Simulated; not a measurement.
Density of states of SrHfO3 (Pm-3m, a = 4.150 Å, b = 4.150 Å, c = 4.150 Å, α = 90.00°, β = 90.00°, γ = 90.00°), in states per eV and primitive cell, averaged over bins of 0.3 eV. Computed with DFT PBE, scalar-relativistic, plane waves, PAW.

Settings: cutoff 420 eV, Γ-centred mesh 6×6×6 on the computed 5-atom cell, Gaussian smearing of 0.02 eV; no spin polarisation.

The cell is relaxed at this level. The states (both spins) are summed by tetrahedra on a 9×9×9 mesh at the self-consistent density. Energies are bin centres; the table starts no lower than −8 eV and ends at 6 eV, or lower where the solved bands end.

The gap is 3.77 eV at this level, with the zero inside it.

```csv
E − E_F (eV),total,O 2p,Hf 5d,Sr 5s,Hf 6s
-6.10,0.86,0.65,0.06,0.00,0.13
-5.80,3.05,2.21,0.49,0.03,0.27
-5.50,3.83,2.68,0.88,0.08,0.10
-5.20,4.25,3.04,0.91,0.08,0.07
-4.90,3.85,2.83,0.78,0.06,0.03
-4.60,4.23,3.24,0.74,0.05,0.02
-4.30,6.05,4.82,0.91,0.04,0.02
-4.00,5.99,5.07,0.59,0.01,0.02
-3.70,2.58,2.19,0.23,0.02,0.01
-3.40,4.10,3.63,0.15,0.09,0.02
-3.10,3.43,3.15,0.09,0.04,0.01
-2.80,6.54,6.07,0.17,0.03,0.01
-2.50,6.76,6.38,0.12,0.02,0.00
-2.20,3.46,3.36,0.02,0.00,0.00
-1.90,1.01,1.00,0.00,0.00,0.00
-1.60,0.00,0.00,0.00,0.00,0.00
-1.30,0.00,0.00,0.00,0.00,0.00
-1.00,0.00,0.00,0.00,0.00,0.00
-0.70,0.00,0.00,0.00,0.00,0.00
-0.40,0.00,0.00,0.00,0.00,0.00
-0.10,0.00,0.00,0.00,0.00,0.00
0.20,0.00,0.00,0.00,0.00,0.00
0.50,0.00,0.00,0.00,0.00,0.00
0.80,0.00,0.00,0.00,0.00,0.00
1.10,0.00,0.00,0.00,0.00,0.00
1.40,0.00,0.00,0.00,0.00,0.00
1.70,0.00,0.00,0.00,0.00,0.00
2.00,0.10,0.00,0.09,0.00,0.00
2.30,0.60,0.02,0.51,0.00,0.00
2.60,1.00,0.06,0.85,0.00,0.00
2.90,1.25,0.10,0.95,0.04,0.01
3.20,1.65,0.16,1.11,0.08,0.01
3.50,2.12,0.22,1.17,0.12,0.02
3.80,2.84,0.32,1.35,0.20,0.04
4.10,4.32,0.52,1.84,0.37,0.10
4.40,7.55,0.91,2.66,0.66,0.16
4.70,4.14,0.32,0.71,0.37,0.18
5.00,3.57,0.31,0.58,0.37,0.27
5.30,3.21,0.32,0.70,0.12,0.18
5.60,3.58,0.41,0.88,0.08,0.17
```

The columns after the total are the main Löwdin projections on the occupied valence shells of the potentials; 5 others are left out. The rest of the total lies in those, in shells that are empty in the free atom, which aren't projected, and between the atoms.

Spin-orbit coupling is left out, which matters for the bands of heavy elements.

Symmetry holds off the tilts and polar distortions that many cubic perovskites undergo.

Cost: 1 run of about 1.2 core-minutes, on Intel Xeon Platinum 8259CL (Skylake/Cascade Lake) (shared hosts).